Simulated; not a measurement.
# Niobium, bcc under r²SCAN: how the Methfessel-Paxton smearing moves the result

How small must the Methfessel-Paxton smearing width be for energy and pressure to settle? The geometry was relaxed under r²SCAN beforehand and stays fixed; 7 values are run, from 0.01 to 1.0 eV. Wanted are the values from which on the energy stays within 10 and 1 meV/atom, and the pressure within 0.5 GPa, of the narrowest run. Within the series other settings stay. Spin polarisation is left out.

Method: DFT r²SCAN, plane waves with PAW, scalar-relativistic.

## (1) Starting point

It takes space group Im-3m (No. 229, cubic). The conventional cell has a = 3.302 Å, b = 3.302 Å, c = 3.302 Å, α = 90.00°, β = 90.00°, γ = 90.00°. Nb (site symmetry m-3m) has 8 Nb at 2.86 Å as nearest neighbours.

Coordinates:

```cif
data_structure
_symmetry_space_group_name_H-M 'P 1'
_symmetry_Int_Tables_number 1
_cell_length_a 2.8598
_cell_length_b 2.8598
_cell_length_c 2.8598
_cell_angle_alpha 109.471
_cell_angle_beta 109.471
_cell_angle_gamma 109.471
_cell_volume 18.01
loop_
_atom_site_label
_atom_site_type_symbol
_atom_site_fract_x
_atom_site_fract_y
_atom_site_fract_z
_atom_site_occupancy
Nb1 Nb 0.00000 0.00000 0.00000 1
```

## (2) With a width of 0.01 eV

The run at 0.01 eV.

input.yaml

```yaml
crystal:
  lattice:
    - [-1.6511317439, 1.6511317439, 1.6511317439]
    - [1.6511317439, -1.6511317439, 1.6511317439]
    - [1.6511317439, 1.6511317439, -1.6511317439]
  atoms:
    - { symbol: Nb, position: [0.0, 0.0, 0.0] }
hamiltonian:
  xc: r2scan
  pseudopotentials:
    kind: paw
    paw:
      Nb: "pseudopotentials/Nb.paw"
basis:
  ecutwfc: 500
  fft_grid_basis: typed
kpoints:
  mp_grid: { grid: [13, 13, 13], shift: [0, 0, 0] }
magnetization:
  spin_polarized: false
scf:
  occupations: { method: methfessel_paxton, width: 0.01 }
  lower_state_search: "off"
output:
  stress: true
```

The run is started by

```bash
$ dft run input.yaml --threads 2 --pin off --max-ram 5120MiB --backend cpu --events-out ev --progress --plain --runs-dir out
```

## (3) With a width of 0.03 eV

The run at 0.03 eV.

Edit input.yaml of step 2 so:

```diff
@@ -21,3 +21,3 @@
 scf:
-  occupations: { method: methfessel_paxton, width: 0.01 }
+  occupations: { method: methfessel_paxton, width: 0.03 }
   lower_state_search: "off"
```

## (4) With a width of 0.1 eV

The run at 0.1 eV.

Edit input.yaml of step 3 so:

```diff
@@ -21,3 +21,3 @@
 scf:
-  occupations: { method: methfessel_paxton, width: 0.03 }
+  occupations: { method: methfessel_paxton, width: 0.1 }
   lower_state_search: "off"
```

## (5) With a width of 0.2 eV

The run at 0.2 eV.

Edit input.yaml of step 4 so:

```diff
@@ -21,3 +21,3 @@
 scf:
-  occupations: { method: methfessel_paxton, width: 0.1 }
+  occupations: { method: methfessel_paxton, width: 0.2 }
   lower_state_search: "off"
```

## (6) With a width of 0.3 eV

The run at 0.3 eV.

Edit input.yaml of step 5 so:

```diff
@@ -21,3 +21,3 @@
 scf:
-  occupations: { method: methfessel_paxton, width: 0.2 }
+  occupations: { method: methfessel_paxton, width: 0.3 }
   lower_state_search: "off"
```

## (7) With a width of 0.6 eV

The run at 0.6 eV.

Edit input.yaml of step 6 so:

```diff
@@ -21,3 +21,3 @@
 scf:
-  occupations: { method: methfessel_paxton, width: 0.3 }
+  occupations: { method: methfessel_paxton, width: 0.6 }
   lower_state_search: "off"
```

## (8) With a width of 1.0 eV

The run at 1.0 eV.

Edit input.yaml of step 7 so:

```diff
@@ -21,3 +21,3 @@
 scf:
-  occupations: { method: methfessel_paxton, width: 0.6 }
+  occupations: { method: methfessel_paxton, width: 1.0 }
   lower_state_search: "off"
```

(Steps that only read results are left out.)

What does the calculation give?

The runs gave:

```
                                           quantity                       value
       E(σ → 0) stays within 10 meV/atom of 0.01 eV                up to 1.0 eV
                   E(σ → 0) stays within 1 meV/atom                up to 0.1 eV
                      pressure stays within 0.5 GPa                up to 0.3 eV
                                pressure at 0.01 eV                   -0.50 GPa
energy of a separate run on a finer mesh (22×22×22)  +5.3 meV/atom from 0.01 eV
```

What this shows: At 1.0 eV the energy differs by -9.7 meV/atom and the pressure by +0.7 GPa. The free energy F moves by -19.7 meV/atom over the range, and the estimate for σ → 0 by -9.7. This scheme cancels the term in the square of the width, so F moves little up to 0.2 eV. The mesh (13×13×13) is fixed, so the narrowest widths carry a k-point error of their own. The yardstick itself is unsettled by 5.3 meV/atom against the finer mesh, so the thresholds above hold only within this series, and wider smearing, which averages over more states, can land nearer the fine-mesh value than the narrowest does.

**Sources of the measured values.**

In body-centred cubic niobium, a metal bound largely by its 4d electrons, each atom has eight nearest neighbours and six more one cell edge away. X-ray diffraction on annealed rolled foil gives that edge as a = 3.301 Å [3]. EXAFS on an 8 µm foil treated in vacuum at 900 °C puts the two shells at 2.850 ± 0.005 and 3.289 ± 0.007 Å [1]. The second distance is 0.012 Å below the diffraction edge; vibration across the bond would lengthen an EXAFS distance, so it does not explain the difference. A static lattice should be smaller than one at room temperature, by roughly 0.005 Å from thermal expansion and a little more from zero-point motion.

The metallic Nb 3d₅/₂ level lies at 202.5 eV at 473 K, fitted as a weak component beneath native oxide [2].

The superconducting transition was measured here on films. Resistance gives 7.5 K for a sputtered layer on NbP, against a quoted bulk value of 9.3 K [4], and 8.36 ± 0.03 K for a film on sapphire with the radiation shield closed, or 8.00 K with it open [5]; the sensor sat near the sample and not on the film, so these two readings differ through thermometry rather than through the film itself. The quality factor of a niobium-coated microwave cavity indicates 9 K [6]. Disorder and dissolved oxygen, which both lower the transition temperature, may contribute to the film values below that of the bulk.

Sources

[1] "High-temperature treatments of niobium under high vacuum, dilute air- and nitro­gen-atmospheres as investigated by in situ X-ray absorption spectroscopy" (2021, doi:10.1107/S1600577520013557)
[2] "Selective thermal evolution of native oxide layer in Nb and Nb3Sn-coated SRF grade Nb: An in-situ angular XPS study" (2023, arXiv:2304.06112)
[3] "Mössbauer and X-ray Studies of Radiation-Induced Processes in Nb–Zr Alloys Implanted with 57Fe Ions" (2023, doi:10.3390/ma16103813)
[4] "Conductance spectra of (Nb, Pb, In)/NbP -- superconductor/Weyl semimetal junctions" (2019, arXiv:1908.07359)
[5] "Combined Raman spectroscopy and electrical transport measurements in ultra-high vacuum down to 3.7 K" (2024, arXiv:2410.03271)
[6] "Development and characterization of Nb3Sn/Al2O3 superconducting multilayers for particle accelerators" (2021, doi:10.1038/s41598-021-87119-9)

Time and hardware: 8 timed runs behind this took 1.3 to 4.6 s of wall time each (median 1.4 s), on 2 threads of Arm Neoverse V1. The hosts were shared with other jobs. The program was a development build.
